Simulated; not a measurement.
**MoRh: do energies and stresses tell the same story?**

All numbers below come from an electronic-structure code, DFT r2SCAN, scalar-relativistic, plane waves, PAW.

Plane waves to 500 eV, a k mesh through Γ of 18×18×10 on the computed 2-atom cell and Gaussian smearing (0.10 eV); no spin polarisation.

Relaxed cell: P-6m2, a = 2.760 Å, b = 2.760 Å, c = 4.407 Å, α = 90.00°, β = 90.00°, γ = 120.00°, 2 atoms in the primitive cell. Whether it is the stable form of this composition wasn't checked.

Energies at zero smearing and pressures from the stress tensor, at volumes with shape and atoms relaxed:
```tsv
V (Å³/atom)	E − E(first) (meV/atom)	P (GPa)
13.660	0.00	19.94
14.096	-39.04	9.13
14.532	-51.02	0.00
14.968	-40.12	-7.72
15.404	-9.90	-14.24
```

Q: Check P = −dE/dV between neighbouring volumes, and get the bulk modulus from the pressures alone.

A: With 1 eV/Å³ = 160.2 GPa:
| middle V (Å³/atom) | −ΔE/ΔV (GPa) | mean P (GPa) |
| --- | --- | --- |
| 13.878 | 14.348 | 14.535 |
| 14.314 | 4.403 | 4.565 |
| 14.750 | -4.006 | -3.864 |
| 15.186 | -11.107 | -10.983 |

The two differ by 0.19 GPa at most. The mean of two end pressures misses the average over a step by about ΔV² P″/12, up to 0.15 GPa here; with that taken off 0.04 GPa remains. The stress is the derivative of the free energy, not of the energy at zero smearing, and with free energies 0.00 GPa remains. Around V = 14.532 Å³/atom, the two neighbours give B = −V ΔP/ΔV = 14.532 × 16.86 / 0.872 = 281.0 GPa, against B0 = 279.6 GPa from the Birch–Murnaghan fit of the energies.

Cost: 6 runs of about 4.5 core-minutes in all, on Intel Xeon 6975P-C (Granite Rapids) (shared hosts).